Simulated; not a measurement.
## NMR crystallography of Na2S with potassium replacing Na: given against relaxed positions

Start: a supercell of Na2S (space group Pnma) built from a Materials Project structure (computed, not necessarily an observed phase), with all atoms left at the host's positions.

Space group Cm (No. 8); a = 14.1279, b = 8.5854, c = 10.9075 Å, β = 130.36°.

```csv
site,Wyckoff,site symmetry,x,y,z
Na1,4b,1,0.5160,0.2500,0.9271
K,2a,m,0.3015,0.5000,0.8320
Na4,2a,m,0.3015,0.0000,0.8320
Na5,2a,m,0.9695,0.0000,0.6680
Na6,2a,m,0.9695,0.5000,0.6680
Na7,2a,m,0.6610,0.0000,0.4271
Na8,2a,m,0.1610,0.0000,0.4271
Na9,4b,1,0.4485,0.2500,0.1680
Na11,2a,m,0.7340,0.0000,0.0729
Na12,2a,m,0.2340,0.0000,0.0729
Na13,4b,1,0.5890,0.2500,0.5729
Na15,4b,1,0.7805,0.7500,0.3320
S17,4b,1,0.1923,0.7500,0.8877
S19,4b,1,0.3046,0.2500,0.6123
S21,2a,m,0.9454,0.0000,0.3877
S22,2a,m,0.4454,0.0000,0.3877
S23,2a,m,0.5577,0.0000,0.1123
S24,2a,m,0.5577,0.5000,0.1123
```

One atom of each set is listed; the run and its k-mesh use a cell of 24 atoms with edges of 9.35, 10.91, 8.27 Å.

Computed with an electronic-structure code: DFT, PBE, plane waves and PAW, scalar-relativistic, 420 eV cutoff, Γ-centred 3×3×3 k-points, Fermi–Dirac smearing 0.01 eV.

The largest force at the start is 0.70 eV/Å. Relaxing the ions at fixed cell moves them by 0.165 Å at most (atom 3, K) and 0.065 Å rms.

```tsv
site	moved (Å)	first shell before	first shell after	V_zz before (10²¹ V/m²)	η before
K	0.165	5 S at 2.85–3.24 Å	5 S at 3.06–3.18 Å	1.45	0.12
Na4	0.010	5 S at 2.85–3.24 Å; also 8 Na at 3.26–3.53 Å	5 S at 2.81–3.25 Å; also 8 Na at 3.26–3.55 Å	0.41	0.03
Na8	0.031	4 S at 2.72–2.79 Å	4 S at 2.67–2.80 Å	-0.58	0.31
Na9	0.041	5 S at 2.85–3.24 Å; also 7 Na at 3.26–3.53 Å	5 S at 2.90–3.20 Å; also 7 Na at 3.25–3.55 Å	0.43	0.09
Na11	0.041	4 S at 2.72–2.79 Å	4 S at 2.72–2.79 Å	-0.59	0.53
Na15	0.052	5 S at 2.85–3.24 Å; also 8 Na at 3.26–3.53 Å	5 S at 2.83–3.27 Å; also 8 Na at 3.19–3.61 Å	0.40	0.10
S17	0.090	8 Na at 2.72–3.24 Å, 1 K at 2.93 Å	8 Na at 2.69–3.26 Å, 1 K at 3.06 Å	-2.46	0.35
S19	0.044	8 Na at 2.72–3.24 Å, 1 K at 3.24 Å	8 Na at 2.71–3.25 Å, 1 K at 3.18 Å	-1.23	0.66
S23	0.028	9 Na at 2.72–3.24 Å	9 Na at 2.70–3.27 Å	0.59	0.89
S24	0.119	8 Na at 2.72–3.24 Å, 1 K at 2.85 Å	8 Na at 2.67–3.10 Å, 1 K at 3.08 Å	-2.07	0.24
```

Task: How do the gradients change?

Result: 

```csv
site,V_zz after,η after,change of V_zz
K,1.96,0.04,+0.51
Na4,0.40,0.52,-0.01
Na8,-0.65,0.46,-0.07
Na9,0.42,0.17,-0.01
Na11,-0.53,0.50,+0.06
Na15,0.34,0.73,-0.06
S17,-2.14,0.53,+0.32
S19,-1.42,0.56,-0.19
S23,-0.53,0.58,–
S24,1.04,0.66,–
```

The largest change of V_zz along a kept axis is on K, from 1.45 to 1.96. In per cent, |V_zz| changes by -10 to +11 on Na, +36 on K, -13 to +16 on S (all sites that start above 0.5, bar those whose gradient vanishes or changes sign or whose main axis turns by over 40°). Where |V_zz| stays above 0.1 and the axes keep their order, η moves most on Na15, from 0.10 to 0.73. On Na9 V_xx and V_yy change places (or their axes turn by over 50°), so the two values of η hide a larger change. On S24, S23 the largest principal value lies along another axis in the second run, so the two V_zz can't be compared directly. The table leaves out 8 of the 18 sites, with |V_zz| up to 0.76; their tensors move by 0.30 at most along any direction. The statements above cover all sites. The host's own positions weren't relaxed first, so part of the change far from the defect can be the host's relaxation.

The defect repeats with the cell of 24 atoms, so it feels its images: sites between two images don't show the values beside a lone defect, and zeros or small values of η there can come from the images' arrangement. Na and S carry a gradient in the pure host already, so the values there aren't the defect's effect alone.
Before: The neighbours have not yet relaxed around the defect (largest force 0.70 eV/Å), so a real crystal will differ.
After: The relaxation keeps the site symmetry m of the start, so the impurity can move only within its mirror plane; a start off the site could end lower.

Time and hardware: of two timed runs behind this (inputs of 24 atoms), the shorter took 99 s of wall time and the longer 4.3 min, on one thread of Arm Neoverse V1. Launch command: `dft run input.yaml --threads 1 --pin off --max-ram 3072MiB --backend cpu --events-out ev --progress --plain --runs-dir out`. The machines were shared, and the program was a development build.
